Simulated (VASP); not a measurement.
Crystal: NbW.

```
W Nb
1.0
     1.61743   -2.27363    0.00000
     1.61743    2.27363    0.00000
     0.00000    0.00000    4.59849
W Nb
1 1
Cartesian
  1.6174 0.0000 2.2992
  0.0000 0.0000 0.0000
```

The cell comes from a database or a generator and needn't be the stable form of this composition.

| Item | Value |
| --- | --- |
| Program | VASP 6.6.1 |
| Task | relaxation of cell and atoms |
| Functional | LDA |
| Potentials or basis | VASP PAW LDA potentials, release 64 (W_sv, Nb_sv) |
| Cutoff | 600 eV |
| k mesh | 8 × 8 × 6 |
| Occupations | fermi-dirac, width 0.05 eV |
| Spin | no spin polarisation |

At the start: pressure -10.7 GPa; volume 16.91 Å³/atom.

Q: Where does the relaxation end?

A: Over 10 steps the energy falls by 25.5 meV/atom and the volume is 16.18 Å³/atom (-4.3 %); space group Cmmm (No. 65, to 0.05 Å).

Step by step:
| step | energy change (eV) | largest force (eV/Å) | pressure (GPa) | volume (Å³) |
| --- | --- | --- | --- | --- |
| 1 | 0.0000 | 0.0000 | -10.73 | 33.82 |
| 2 | 0.4033 | 0.0000 | 42.65 | 28.57 |
| 3 | -0.0508 | 0.0000 | -0.54 | 32.43 |
| 4 | -0.0509 | 0.0000 | -0.15 | 32.38 |
| 5 | -0.0509 | 0.0000 | 0.09 | 32.35 |
| 6 | -0.0510 | 0.0000 | 0.10 | 32.35 |
| 7 | -0.0510 | 0.0000 | 0.10 | 32.35 |
| 8 | -0.0510 | 0.0000 | 0.11 | 32.35 |
| 9 | -0.0510 | 0.0000 | -0.26 | 32.39 |
| 10 | -0.0510 | 0.0000 | -0.03 | 32.36 |

Final structure:
```xyz
2
Lattice="1.5949 -2.2424 0.0000 1.5949 2.2424 0.0000 0.0000 0.0000 4.5244" Properties=species:S:1:pos:R:3 pbc="T T T"
W     1.5949    0.0000    2.2622
Nb    0.0000    0.0000    0.0000
```

Timing: the LDA cell relaxation behind this (2 atoms in its input) took 2.3 min of wall time on one MPI rank of Intel Xeon Platinum 8488C (Sapphire Rapids). Launch command: `mpirun -np 1 vasp_std > vasp.out`. The host was shared, so the time is rough.
